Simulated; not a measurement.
Input of a run:

input.yaml

```yaml
crystal:
  lattice:
    - [0.0, 3.182, 3.182]
    - [3.182, 0.0, 3.182]
    - [3.182, 3.182, 0.0]
  atoms:
    - { symbol: Pt, position: [0.0, 0.0, 0.0] }
    - { symbol: In, position: [0.75, 0.75, 0.75] }
    - { symbol: In, position: [0.25, 0.25, 0.25] }
hamiltonian:
  xc: pbe
  pseudopotentials: { kind: paw }
kpoints:
  mp_grid: { grid: [7, 7, 7] }
scf:
  occupations: { method: gaussian, width: 0.026 }
output:
  forces: true
  stress: true
  eigenvalues: true
  write_density: true
  write_potential: true
  elf: true
  volumetric_format: npy
```

Potentials or basis: built-in PAW.

Command:

```sh
$ dft run input.yaml --threads 2 --pin off --max-ram 5632MiB --backend cpu --events-out ev --progress --plain --runs-dir out
```

(1) Estimate the band gap on the k mesh.

(2) What does it give for the pressure?

Answers

(1) none (metal or under the smearing width).

(2) 5.6 GPa.
